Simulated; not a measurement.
**SnSe2: the effect of functional**

SnSe2:

```
Sn Se
1.0
     3.75949    0.00000    0.00000
    -1.87975    3.25582    0.00000
     0.00000    0.00000    6.05307
Sn Se
1 2
Direct
  0.00000 0.00000 0.00000
  0.66667 0.33333 0.75100
  0.33333 0.66667 0.24900
```

The cell isn't the ideal one: volume scaled by 0.96.

Alike in all runs:

| Property | Result |
| --- | --- |
| Program | unnamed code |
| Task | single point |
| Potentials or basis | all-electron LAPW, scalar-relativistic |
| Cutoff | 248 eV (chosen from the basis error) |
| Basis error allowed | 0.002 eV/atom |
| k mesh | 8 × 8 × 5 |
| Occupations | fermi-dirac, width 0.05 eV |
| Spin | no spin polarisation |

| functional | gap on the mesh (eV) | pressure (GPa) | largest force (eV/Å) |
| --- | --- | --- | --- |
| LDA | ? | ? | ? |
| PBEsol | 0.79 | 5.9 | 1.03 |
| r2SCAN | 1.16 | 7.3 | 0.95 |

Problem. What does the run with functional LDA give?

Solution. gap on the mesh 0.73 eV; pressure 4.1 GPa; largest force 0.89 eV/Å.

Caveats: spin-orbit coupling is left out, which moves the levels of the heavy elements; an odd mesh through Γ misses points on the zone boundary, where band edges often lie; this functional lacks dispersion, which binds the layers, so the pressure and a relaxed spacing across them are unreliable (some runs); forces of over 1 eV/Å show positions far from the minimum, so gaps and moduli don't describe the material at rest (some runs).

Wall time of the runs with 3 atoms in the input: LDA single point, 12 s; r2SCAN single point, 15 s; PBEsol single point, 16 s. They ran on 2 threads of Arm Neoverse V1. Launch command of the longest: `dft run input.yaml --threads 2 --pin off --max-ram 6144MiB --backend cpu --events-out ev --progress --plain --runs-dir out`. This isn't a like-for-like benchmark. The hosts were shared, and the program was a development build.
